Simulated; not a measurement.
# BaThO3 (Pm-3m): elastic constants with BLYP+D3(BJ)-ATM

Aim: the elastic constants of BaThO3 with BLYP+D3(BJ)-ATM.

All numbers are computed with an electronic-structure code; they aren't measurements. Logs are shortened: lines on timing, memory, paths and dates and some standing lists are left out, and cuts for length are marked.

### 1 The crystal as given

The structure is cubic, space group Pm-3m (No. 221). The conventional cell has a = 4.480 Å, b = 4.480 Å, c = 4.480 Å, α = 90.00°, β = 90.00°, γ = 90.00°. Th (site symmetry m-3m) is surrounded by 6 O at 2.24 Å. Ba (site symmetry m-3m) is surrounded by 12 O at 3.17 Å. O (site symmetry 4/mmm) is surrounded by 2 Th at 2.24 Å.

### 2 Elastic constants, BLYP+D3(BJ)-ATM

input.yaml

```yaml
crystal:
  lattice: { a: 4.48, b: 4.48, c: 4.48, alpha: 90.0, beta: 90.0, gamma: 90.0 }
  space_group: 221
  reduce_to_primitive: true
  atoms:
    - { symbol: Th, wyckoff: "1b", position: [0.5, 0.5, 0.5] }
    - { symbol: Ba, wyckoff: "1a", position: [0.0, 0.0, 0.0] }
    - { symbol: O, wyckoff: "3c", position: [0.5, 0.0, 0.5] }
hamiltonian:
  xc: blyp
  pseudopotentials: { kind: paw, core: large }
  dispersion: d3bjatm
kpoints:
  mp_grid: { grid: [5, 5, 5] }
scf:
  occupations: { method: fixed }
output:
  forces: true
  stress: true
elastic:
  mode: relaxed_ion
  stencil: two_point
```

Potentials or basis: built-in PAW.

The run is started by

```console
dft run input.yaml --threads 2 --pin off --max-ram 5120MiB --backend cpu --events-out ev --progress --plain --runs-dir out
```

The program printed:

```text
Warning: of Th, Ba the run reads no dataset of the core that `hamiltonian.pseudopotentials.core` asks for: this build lists none beside the file that it uses, or the input names that file
Warning: RAYON_NUM_THREADS=2 ignored (pool sized by the plan → 2); use --threads N
crystal.space_group: 221 is read as Pm-3m: the typed cell holds Th1Ba1O3 (Th 1b, Ba 1a, O 3c). Least distances (Å): Th–Th 4.480, Th–Ba 3.880, Th–O 2.240, Ba–Ba 4.480, Ba–O 3.168, O–O 3.168
crystal.space_group generates its sites in this order, which a site index counts, at these fractional coordinates of the primitive cell where crystal.reduce_to_primitive is true, and else of the cell that is read (crystal.supercell repeats the list replica by replica, and crystal.defects acts on that): 0: Th [0.500000, 0.500000, 0.500000]; 1: Ba [0.000000, 0.000000, 0.000000]; 2: O [0.500000, 0.000000, 0.500000]; 3: O [0.000000, 0.500000, 0.500000]; 4: O [0.500000, 0.500000, 0.000000];
Engine: dft, aarch64-unknown-linux-gnu
Pseudopotentials: kind: paw
Pseudopotential: Th, paw, valence charge 12, recommended cutoff 420 eV (normal), Th.paw
Pseudopotential: Ba, paw, valence charge 10, recommended cutoff 420 eV (normal), Ba.paw
Pseudopotential: O, paw, valence charge 6, recommended cutoff 420 eV (normal), O.paw
Functional definition: BLYP
  parameter beta = 0.0042
  parameter a = 0.04918
  parameter b = 0.132
  parameter c = 0.2533
  parameter d = 0.349
  exchange = b88_x(beta = beta)
  correlation = lyp_c(a = a, b = b, c = c, d = d)
Crystal: 5 atoms, lattice volume = 89.915 Å³
Basis set: ecut = 420 eV, 1791 PW (Γ), exchange–correlation on 64×64×64 points (8 copies of the dense FFT grid, shifted against one another)
Bands: 25, of which v1, the nominal top of the filled ones, is band 20 counted from 1 (19 counted from 0)
Symmetry: 48 space group operations
Space group: Pm-3m (ITA 221), of the structure as read, at distance tolerance 4.5e-5 Å
k-points: 10 of 125
Non-local potential: Th, projectors of the file, l = 0: 3, l = 1: 2, l = 2: 2, l = 3: 3
Non-local potential: Ba, projectors of the file, l = 0: 3, l = 1: 2, l = 2: 2, l = 3: 2
Non-local potential: O, projectors of the file, l = 0: 2, l = 1: 2, l = 2: 1
PAW form: soft (Blöchl's): semilocal exchange-correlation on the pseudo side does not see the compensation charge
PAW frozen core: Th, regenerated for the run's functional, and the local potential with it (the file was generated under x = pbe(κ = 0.804, μ = 0.2195149727645171), c = pbe(β = 0.06672455060314922))
PAW frozen core: Ba, regenerated for the run's functional, and the local potential with it (the file was generated under x = pbe(κ = 0.804, μ = 0.2195149727645171), c = pbe(β = 0.06672455060314922))
PAW frozen core: O, regenerated for the run's functional, and the local potential with it (the file was generated under x = pbe(κ = 0.804, μ = 0.2195149727645171), c = pbe(β = 0.06672455060314922))
PAW one-centre angular grid: Th, 590 points (default); XC on 64 Gauss nodes
PAW one-centre angular grid: Ba, 194 points (default); XC on 64 Gauss nodes
PAW one-centre angular grid: O, 110 points (default); XC on 64 Gauss nodes
Initial density: superposition of atomic densities (neutral atoms: chi_scale 0, normalization atom), corrected by the library's trained network
Initial wavefunctions: pseudopotential atomic-orbital guess
Functional: x = b88, c = lyp
SCF iter   1: F=—  HF=-20953.868454 eV  |F-HF|=—  |Δ(HF+E_count)|=         —  Δρ=1.75e-2  dr2=2.20e-1  ethr=1.77e-3  ⟨swp⟩=5.4  Hψ=1122  notcnv=0  defer=20
preconditioner: auto → Resta (q_TF=auto, 2.384 Å⁻¹)  ε∞=4.2  [insulator: Δε(μ)=3.309 eV  Ē_g=13.192 eV  n_scr=18 (ndim 8)  ℏωp=23.5 eV  f_vac=0.002  ε∞_Penn≈4.2]
SCF iter   2: F=—  HF=-20953.827488 eV  |F-HF|=—  |Δ(HF+E_count)|=   4.10e-2  Δρ=6.66e-3  dr2=3.26e-2  ethr=5.50e-4  ⟨swp⟩=2.4  Hψ=500  notcnv=0  defer=25
SCF iter   3: F=—  HF=-20953.820702 eV  |F-HF|=—  |Δ(HF+E_count)|=   6.79e-3  Δρ=1.24e-3  dr2=8.84e-4  ethr=8.15e-5  ⟨swp⟩=2.4  Hψ=358  notcnv=0  defer=28
SCF iter   4: F=—  HF=-20953.821125 eV  |F-HF|=—  |Δ(HF+E_count)|=   4.24e-4  Δρ=2.22e-4  dr2=4.34e-5  ethr=2.21e-6  ⟨swp⟩=2.0  Hψ=461  notcnv=0  defer=29
SCF iter   5: F=—  HF=-20953.821351 eV  |F-HF|=—  |Δ(HF+E_count)|=   2.25e-4  Δρ=3.44e-5  dr2=7.34e-7  ethr=1.08e-7  ⟨swp⟩=2.0  Hψ=330  notcnv=0  defer=19
SCF iter   6: F=—  HF=-20953.821349 eV  |F-HF|=—  |Δ(HF+E_count)|=   1.66e-6  Δρ=7.79e-6  dr2=4.55e-8  ethr=1.84e-9  ⟨swp⟩=2.2  Hψ=437  notcnv=0  defer=13
SCF iter   7: F=—  HF=-20953.821349 eV  |F-HF|=—  |Δ(HF+E_count)|=   5.00e-8  Δρ=1.03e-6  dr2=1.01e-9  ethr=1.14e-10  ⟨swp⟩=2.0  Hψ=355  notcnv=0  defer=13
SCF iter   8: F=—  HF=-20953.821349 eV  |F-HF|=—  |Δ(HF+E_count)|=   1.11e-9  Δρ=2.17e-7  dr2=4.24e-11  ethr=2.52e-12  ⟨swp⟩=2.4  Hψ=412  notcnv=0  defer=13
[... 48 lines left out ...]
SCF iter   9: F=-20953.821114 eV  HF=-20953.821114 eV  |F-HF|=0.00e0  |Δ(HF+E_count)|=  3.64e-12  Δρ=4.85e-9  dr2=1.22e-14  ethr=1.00e-12  ⟨swp⟩=5.0  Hψ=2771  notcnv=0
SCF 4 converged in 9 iterations: F = -20953.821114 eV  dr2 = 1.22e-14
iter 1 solved again at ethr=2.18e-10 eV; its pass at ethr=3.10e-3 eV (dr2=8.71e-8 eV) is discarded
SCF iter   1: F=—  HF=-20953.820854 eV  |F-HF|=—  |Δ(HF+E_count)|=         —  Δρ=4.77e-5  dr2=8.47e-8  ethr=2.18e-10  ⟨swp⟩=2.9  Hψ=3233  notcnv=0  defer=36
preconditioner: auto → Resta (q_TF=auto, 2.384 Å⁻¹)  ε∞=4.2  [insulator: Δε(μ)=3.129 eV  Ē_g=13.057 eV  n_scr=18 (ndim 8)  ℏωp=23.5 eV  f_vac=0.006  ε∞_Penn≈4.2]
SCF iter   2: F=—  HF=-20953.821101 eV  |F-HF|=—  |Δ(HF+E_count)|=   2.47e-4  Δρ=2.46e-5  dr2=4.58e-8  ethr=2.12e-10  ⟨swp⟩=2.4  Hψ=1237  notcnv=0  defer=36
SCF iter   3: F=—  HF=-20953.821109 eV  |F-HF|=—  |Δ(HF+E_count)|=   8.20e-6  Δρ=1.43e-5  dr2=5.68e-9  ethr=1.15e-10  ⟨swp⟩=2.0  Hψ=891  notcnv=0  defer=36
SCF iter   4: F=—  HF=-20953.821113 eV  |F-HF|=—  |Δ(HF+E_count)|=   4.34e-6  Δρ=2.37e-6  dr2=1.50e-10  ethr=1.42e-11  ⟨swp⟩=2.0  Hψ=1160  notcnv=0  defer=36
SCF iter   5: F=—  HF=-20953.821114 eV  |F-HF|=—  |Δ(HF+E_count)|=   1.26e-7  Δρ=2.97e-7  dr2=1.90e-11  ethr=3.74e-13 (applied; sched 1.00e-12)  ⟨swp⟩=2.0  Hψ=1164  notcnv=0  defer=36
SCF iter   6: F=—  HF=-20953.821114 eV  |F-HF|=—  |Δ(HF+E_count)|=  5.35e-10  Δρ=5.81e-8  dr2=2.06e-12  ethr=4.74e-14 (applied; sched 1.00e-12)  ⟨swp⟩=2.0  Hψ=1139  notcnv=0  defer=36
SCF iter   7: F=-20953.821114 eV  HF=-20953.821114 eV  |F-HF|=3.64e-12  |Δ(HF+E_count)|=  3.64e-12  Δρ=1.16e-8  dr2=8.02e-14  ethr=1.00e-12  ⟨swp⟩=3.7  Hψ=2891  notcnv=0
SCF 5 converged in 7 iterations: F = -20953.821114 eV  dr2 = 8.02e-14
SCF converged after 10 iterations
Free energy (F): -20953.821349 eV
Harris-Foulkes:  -20953.821349 eV  (|F-HF|=7.28e-12)
Internal energy: -20953.821349 eV  (E = F + TS)
E sigma→0 (E₀):  -20953.821349 eV
Fermi energy:    10.651980 eV
--- Per-component energies (eV) ---
  E_band       = -0.249526
  E_kinetic    = 934.096543
  E_local      = -1762.710569  (includes V_loc(G=0)·N_el)
  E_nonlocal   = 365.402644
  E_hartree    = 623.929098
  E_xc         = -775.865501
  E_vxc        = -591.714923  (∫ρ·V_xc dr)
  E_paw        = -17815.993732  (= ΣΔE_a)
  E_vpaw       = -193.188910  (= ΣTr[D̂ρ^β])
  E_aug_tail   = 0.007498  (compensation charges beyond the density's cutoff)
  E_ewald      = -2520.208761
  E_disp       = -2.676815  (pairwise vdW)
  E_core_change = 0.198246  (= ΣΔE_core)
  E_smearing   = -0.000000  (= −TS)
  E_closure    = 0.000000  (closes the sum)
  Σ components = -20953.821349   (vs F -20953.821349, Δ=0.00e0)
--- Forces (eV/Å), atoms counted from 1 ---
  atom   1  Th     0.00000000    -0.00000000    -0.00000000
  atom   2  Ba     0.00000000    -0.00000000     0.00000000
  atom   3  O      0.00000000     0.00000000     0.00000000
  atom   4  O      0.00000000     0.00000000    -0.00000000
  atom   5  O     -0.00000000    -0.00000000    -0.00000000
  max |Σ_I F_I| component: 1.55e-29 eV/Å
--- Stress (GPa, compression-positive) ---
        9.559860      -0.000000      -0.000000
       -0.000000       9.559860       0.000000
       -0.000000       0.000000       9.559860
  P = ⅓ Tr σ = 9.5599 GPa (95.599 kbar)
--- Band table (eV; the first three rows and the last of 10) ---
  k-point 0: bands = ["-25.4842", "-16.6720", "-6.0963", "-6.0963", "-5.8517", "-4.4123", "-4.4123", "-4.4123", "-1.6570", "-1.6570", "-1.6570", "8.5038", "8.5038", "8.5038", "8.5774", "8.5774", "8.5774", "10.6520", "10.6520", "10.6520", "13.7848", "13.7848", "14.0893", "14.2851", "14.2851"]
  k-point 1: bands = ["-25.4783", "-16.6679", "-6.9795", "-6.0922", "-5.9739", "-4.3852", "-4.3852", "-2.9778", "-1.6719", "-1.6719", "-1.6088", "8.2588", "8.3260", "8.3627", "8.3627", "8.4802", "8.4802", "9.6680", "10.5667", "10.5667", "14.2324", "14.2380", "14.4509", "14.8571", "14.8571"]
  k-point 2: bands = ["-25.4687", "-16.6613", "-7.7533", "-6.0855", "-6.0551", "-4.3400", "-4.3400", "-1.6978", "-1.6978", "-1.6832", "-1.0497", "7.3545", "8.0736", "8.2017", "8.2017", "8.2823", "8.2823", "8.4010", "10.4534", "10.4534", "14.8735", "15.0186", "15.0296", "15.7130", "16.0072"]
  k-point 9: bands = ["-25.4384", "-16.6337", "-7.7509", "-7.7499", "-7.7499", "-1.9200", "-1.9200", "-1.8706", "-1.0234", "-1.0234", "-0.9905", "7.1408", "7.1408", "7.2129", "7.3652", "7.3652", "8.0427", "9.3665", "9.3665", "9.4058", "14.8446", "14.8616", "14.8616", "15.7914", "16.3997"]
--- Elastic constants: 2 strain directions × 2 members + reference (group order 48) ---
  dense FFT box of the reference and of every strained cell: 32×32×32
  strains applied: 11, 23; error gains: componentwise 1.00 (the most a stress slope's error grows in a printed constant), spectral 1.73 (1 for all six strains in a standard setting)
  pairwise dispersion correction: d3bjatm (s6 = 1.0, s8 = 2.6996, s9 = 1.0, a1 = 0.4298, a2_bohr = 4.2359), with the weights of each atom's references fixed at the reference crystal's, and the forces and stress that the weights' published response gives there kept as a pressure on the atom's counted neighbours (hamiltonian.dispersion)
  C = ∂σ_k/∂η_j (tension-positive GPa; Voigt order 11 22 33 23 13 12):
       283.340     83.028     83.028     -0.000     -0.000     -0.000
        83.028    283.340     83.028     -0.000     -0.000     -0.000
        83.028     83.028    283.340     -0.000      0.000     -0.000
         0.000     -0.000      0.000     37.928      0.000      0.000
        -0.000      0.000      0.000      0.000     37.928      0.000
        -0.000      0.000      0.000      0.000      0.000     37.928
  reference stress σ⁰ (GPa):     -9.560     -9.560     -9.560     -0.000      0.000      0.000
  C* (energy form; C + prestress term) asymmetry max|C*_kj − C*_jk| = 4.263e-14 GPa — a small one proves nothing (zero by symmetry where the batch's group is 432, −43m or m−3m); a large one is finite-difference/SCF noise where every solve meets its electron count
  moduli (Voigt/Reuss/Hill, GPa): K = 149.80/149.80/149.80   G = 62.82/50.47/56.65   E = 150.91   ν = 0.332
  mechanically stable: yes (min eigenvalue of sym C = 37.93 GPa)
  strain η (Voigt 11):  stress-route row diagonal C_11 = 283.34 GPa, energy-path curvature d²(F+E_count+ΔE)/dδ²/Ω₀ = 284.12 GPa
         δ    σ_11 (GPa)             F (eV)   n_scf  n_hpsi   n_pw
    -2.000e-3     -10.1310      -20953.8101269      10    9911   1767   relax 0 steps, max|allowed force component| 8.58e-29 eV/Å
     2.000e-3      -8.9976      -20953.8315238       8    8822   1791   relax 0 steps, max|allowed force component| 4.99e-29 eV/Å
  strain η (Voigt 23):  stress-route row diagonal C_44 = 37.93 GPa, energy-path curvature d²(F+E_count+ΔE)/dδ²/Ω₀ = 42.72 GPa
         δ    σ_23 (GPa)             F (eV)   n_scf  n_hpsi   n_pw
    -2.000e-3      -0.0759      -20953.8211135       9   14670   1775   relax 0 steps, max|allowed force component| 7.57e-30 eV/Å
     2.000e-3       0.0759      -20953.8211135       7   12523   1775   relax 0 steps, max|allowed force component| 2.90e-29 eV/Å
```

Wall time 11 s (2 threads of Arm Neoverse V2, shared host); peak memory 0.48 GiB.

Results:

| Item | Value |
| --- | --- |
| Free energy | -20953.8213 eV |
| Pressure | 9.6 GPa |
| Band gap on the k mesh | 3.13 eV, direct |

Caveat: the cell is more than 3 GPa from zero pressure, which shifts response properties; this version of the program is known to err on some quantities of such runs, which are left out of the summary and shouldn't be taken from the log; odd divisions of the mesh miss points on the zone boundary, where band edges often lie, so the gap on the mesh can be too wide; the pressure holds a Pulay correction of +0.5 GPa for the finite cutoff; spin-orbit coupling is left out, which moves the levels of the heavy elements; the PAW data sets come from PBE, with cores solved anew for the run's functional, which leaves a small shift of forces and pressure. A k mesh can miss the band edges.
